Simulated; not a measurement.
Q: Write an input for a single-point calculation of PbAu2 with PBE (scalar-relativistic), a cutoff of 420 eV (density cutoff 4 times that), a Γ-centred 6×6×6 mesh and Gaussian smearing of 0.05 eV, without spin polarisation. Forces, stress and eigenvalues are wanted. The structure:
```
CELL_PARAMETERS angstrom
0.0000000000 3.9766678708 3.9766678708
3.9766678708 0.0000000000 3.9766678708
3.9766678708 3.9766678708 0.0000000000
ATOMIC_POSITIONS crystal
Pb 0.5000000000 0.5000000000 0.5000000000
Pb 0.7500000000 0.7500000000 0.7500000000
Au 0.1250000000 0.1250000000 0.1250000000
Au 0.6250000000 0.1250000000 0.1250000000
Au 0.1250000000 0.1250000000 0.6250000000
Au 0.1250000000 0.6250000000 0.1250000000
```

A: 
```yaml
crystal:
  lattice:
    - [0.0, 3.9766678708, 3.9766678708]
    - [3.9766678708, 0.0, 3.9766678708]
    - [3.9766678708, 3.9766678708, 0.0]
  atoms:
    - { symbol: Pb, position: [0.5, 0.5, 0.5] }
    - { symbol: Pb, position: [0.75, 0.75, 0.75] }
    - { symbol: Au, position: [0.125, 0.125, 0.125] }
    - { symbol: Au, position: [0.625, 0.125, 0.125] }
    - { symbol: Au, position: [0.125, 0.125, 0.625] }
    - { symbol: Au, position: [0.125, 0.625, 0.125] }
basis:
  ecutwfc: 420
  ecutrho_ratio: 4
kpoints:
  mp_grid: { grid: [6, 6, 6] }
hamiltonian:
  xc: pbe
scf:
  occupations: { method: gaussian, width: 0.05 }
output:
  forces: true
  stress: true
  eigenvalues: true
```

Launched as:
```sh
dft run input.yaml --threads 4 --pin off --max-ram 7168MiB --backend cpu --events-out ev --progress --plain --runs-dir out
```

Run as written, it has 104 valence electrons, 2445 plane waves at Γ, 48 symmetry operations and 16 irreducible k-points; it took 6 SCF iterations in all. Cost: 1.6 s on 4 threads of Arm Neoverse V2, with other jobs on the host, peak memory 0.52 GiB.

The chain of runs began from a cell as deposited in COD, expanded in volume.
